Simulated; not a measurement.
# SnS: band structure with BLYP

**Measured values to compare with.**

“Linear dichroism of the optical properties of SnS and SnSe van der Waals crystals”, 2024, arxiv:2409.17412 reports, for a bulk crystal of SnS at 300 K: band gap 1.09 eV (indirect).

Crystal: SnS.

```
CELL_PARAMETERS angstrom
11.20000 0.00000 0.00000
0.00000 3.98700 0.00000
0.00000 0.00000 4.33400
ATOMIC_POSITIONS crystal
Sn 0.88060 0.75000 0.88020
Sn 0.61940 0.25000 0.38020
Sn 0.38060 0.75000 0.61980
Sn 0.11940 0.25000 0.11980
S 0.14920 0.75000 0.52070
S 0.35080 0.25000 0.02070
S 0.64920 0.75000 0.97930
S 0.85080 0.25000 0.47930
```

```yaml
Program: an electronic-structure code
Task: band structure
Functional: BLYP
Potentials_or_basis: built-in PAW
Cutoff: "420 eV (not typed: the program's choice for these potentials)"
k_mesh: 3 × 7 × 6
Occupations: fermi-dirac, width 0.05 eV
Spin: no spin polarisation
Path: "[[\"G\", \"X\", \"S\", \"Y\", \"G\", \"Z\", \"U\", \"R\", \"T\", \"Z\"], [\"Y\", \"T\"], [\"U\", \"X\"], [\"S\", \"R\"]]"
Points_for_each_segment_of_the_path: 10
```

The pressure is 6.7 GPa, the largest force is 0.188 eV/Å and the band gap on the k mesh is 1.12 eV, indirect (least direct gap 1.22 eV). The band gap along the path is 0.95 eV, indirect (least direct gap 1.13 eV).

Forces in eV/Å, atoms in the order of the input:
```
Sn   0.167  0.000  0.086
Sn  -0.167  0.000  0.086
Sn   0.167  0.000 -0.086
Sn  -0.167  0.000 -0.086
S   -0.151  0.000  0.110
S    0.151  0.000  0.110
S   -0.151  0.000 -0.110
S    0.151  0.000 -0.110
```

Stress tensor (GPa, compression positive):
```
6.95 0.00 0.00
0.00 6.69 0.00
0.00 0.00 6.38
```

Levels at the corners of the path, in eV from the valence-band top:
| point | band 38 | band 39 | band 40 | band 41 | band 42 | band 43 |
| --- | --- | --- | --- | --- | --- | --- |
| Γ | -1.17 | -0.75 | -0.52 | 1.05 | 3.13 | 3.16 |
| X | -0.96 | -0.91 | -0.91 | 1.44 | 1.44 | 1.73 |
| S | -2.34 | -1.40 | -1.40 | 2.88 | 2.88 | 3.08 |
| Y | -0.89 | -0.09 | -0.09 | 1.61 | 1.61 | 2.06 |
| Γ | -1.17 | -0.75 | -0.52 | 1.05 | 3.13 | 3.16 |
| Z | -2.04 | -0.59 | -0.59 | 2.73 | 2.73 | 2.92 |
| U | -1.04 | -1.04 | -1.04 | 1.76 | 1.76 | 1.76 |
| R | -1.61 | -1.61 | -1.61 | 2.79 | 2.79 | 2.79 |
| T | -0.70 | -0.07 | -0.07 | 1.57 | 1.57 | 2.07 |
| Z | -2.04 | -0.59 | -0.59 | 2.73 | 2.73 | 2.92 |
| Y | -0.89 | -0.09 | -0.09 | 1.61 | 1.61 | 2.06 |
| T | -0.70 | -0.07 | -0.07 | 1.57 | 1.57 | 2.07 |
| U | -1.04 | -1.04 | -1.04 | 1.76 | 1.76 | 1.76 |
| X | -0.96 | -0.91 | -0.91 | 1.44 | 1.44 | 1.73 |
| S | -2.34 | -1.40 | -1.40 | 2.88 | 2.88 | 3.08 |
| R | -1.61 | -1.61 | -1.61 | 2.79 | 2.79 | 2.79 |

Wall time 17 s on 4 threads of Intel(R) Xeon(R) Processor @ 2.70GHz (shared host), peak memory 0.99 GiB.

Measured gap of SnS: 1.09 eV (indirect; 300 K; “Linear dichroism of the optical properties of SnS and SnSe van der Waals crystals”, 2024, arxiv:2409.17412). This calculation gives 0.95 eV (-0.14 eV). 2 values of this kind are on record (1.09 to 1.16 eV); this one was drawn at random. Spin-orbit coupling on Sn is left out. The value is that of BLYP, without temperature or zero-point motion. Semilocal functionals fall short of measured gaps as a rule.

Caveat: the k mesh misses the band edges, so the gap on the mesh is wider than the one along the path; spin-orbit coupling is left out, which moves the levels of the heavy elements; the PAW data sets come from PBE, with cores solved anew for the run's functional, which leaves a small shift of forces and pressure.
